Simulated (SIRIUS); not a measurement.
# HfS2 under changes of volume

One of the cells (23.620 Å³/atom); the others are scaled copies at fixed shape and fractional positions:

```
CELL_PARAMETERS angstrom
3.66377 0.00000 0.00000
-1.83188 3.17292 0.00000
0.00000 0.00000 6.09567
ATOMIC_POSITIONS crystal
Hf 0.00000 0.00000 0.00000
S 0.33333 0.66667 0.23605
S 0.66667 0.33333 0.76395
```

The cell is a database's computed one.

* Program: SIRIUS 7.12.0
* Functional: PBEsol
* Potentials or basis: all-electron FP-LAPW
* Cutoff: 187 eV
* Basis: apw+lo standard
* k mesh: 8 × 8 × 5
* Occupations: fermi-dirac, width 0.05 eV
* Spin: no spin polarisation

| volume (Å³/atom) | energy over the lowest point (meV/atom) | gap on the mesh (eV) |
| --- | --- | --- |
| 21.768 | ? | ? |
| 22.231 | 4.41 | 1.06 |
| 22.694 | 0.00 | 1.09 |
| 23.620 | 8.35 | 1.13 |
| 24.084 | 19.81 | 1.15 |
| 24.547 | 35.57 | 1.17 |

Question: What does the run at 21.768 Å³/atom give?

Answer: Energy over the lowest point 15.20 meV/atom; gap on the mesh 1.03 eV.

Worked out: A Birch-Murnaghan fit of order 3 (a polynomial in V^(-2/3)) to the other rows has its minimum at 22.80 Å³/atom with B0 = V·E''(V) = 98 GPa and B' = 4.6 at fixed shape and positions, which overstates the stiffness. It gives 15.41 meV/atom at 21.768 Å³/atom, against the run's 15.20. A straight line through the other rows of the gap, of slope 1.09 eV per unit of ln V, extrapolates to 1.04 eV, against the run's 1.03.

Energies are extrapolated to zero smearing.

Caveats: spin-orbit coupling is left out, which moves the levels of the heavy elements; an odd mesh through Γ misses points on the zone boundary, where band edges often lie; this functional lacks dispersion, which binds the layers, so the pressure and a relaxed spacing across them are unreliable.

Time and hardware: 6 timed runs behind this (PBEsol equation of state; inputs of 3 atoms) took 92 s to 2.5 min of wall time each (median 97 s), on one thread of AMD EPYC 9R45 (Zen 5). The hosts were shared with other jobs, which can slow a run.
